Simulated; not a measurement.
# YF3: which input changes reach the field gradients?

Cell: a COD entry.

Space group Pnma (No. 62); a = 6.3537, b = 6.8545, c = 4.3953 Å.

| site | Wyckoff | site symmetry | x | y | z |
| --- | --- | --- | --- | --- | --- |
| Y | 4c | .m. | 0.3673 | 0.2500 | 0.0591 |
| F5 | 4c | .m. | 0.5227 | 0.2500 | 0.5910 |
| F9 | 8d | 1 | 0.1652 | 0.0643 | 0.3755 |

One atom of each set is listed.

Reference run. The numbers come from a DFT calculation (PBE, plane waves and PAW, scalar-relativistic, 420 eV cutoff, Γ-centred 3×3×5 k-points, Fermi–Dirac smearing 0.02 eV).

It gives V_zz (10²¹ V/m²) Y 6.83 (η 0.68), F5 -5.52 (η 0.42), among others. Each of these runs changes the input as listed (caps on SCF iterations aside):

A. scf.occupations: {method: fermi_dirac, width: 0.02} → {method: fixed}
B. hamiltonian.hubbard: not typed → {sites: [{species: Y, l: d, u_eff: 3.0}], double_counting: amf}; total_charge: not typed → -1; basis.ecutwfc: not typed → 400 eV

(1) How does each run end, and how far do the gradients move?

Results:

(1) 

| run | Y V_zz (η) | F5 V_zz (η) | largest change of a gradient tensor, all atoms | note |
| --- | --- | --- | --- | --- |
| A | 6.83 (0.68) | -5.52 (0.42) | 0.00 | converged |
| B | -6.48 (0.60) | -4.90 (0.40) | 2.39 | converged; cutoff below the recommended one; cell charge -1 on a uniform background; no gap left; on Y the largest value lies along another axis; odd number of electrons without spin polarisation |

Run B moves them most, on Y (V_zz from 6.83 to -6.48). Run A holds fixed occupations, which suit only a cell with a gap, which doesn't reach the result here.

Run B changes hamiltonian.hubbard, total_charge, basis.ecutwfc together, so the table can't tell their shares apart.

On the reference run: At this cell the principal stresses reach 5 GPa in size with PBE, which can matter for small gradients. Without spin–orbit coupling (the program notes it for Y) the gradients can shift by some per cent, and by up to a factor of two, as the program warns.

Cost: 3 timed runs behind this (inputs of 16 atoms) needed 14 to 21 s of wall time each, on one thread of Intel Xeon Platinum 8259CL (Skylake/Cascade Lake). Launch command: `dft run input.yaml --threads 1 --pin off --max-ram 2560MiB --backend cpu --events-out ev --progress --plain --runs-dir out`. The hosts were shared with other jobs. The program was a development build.
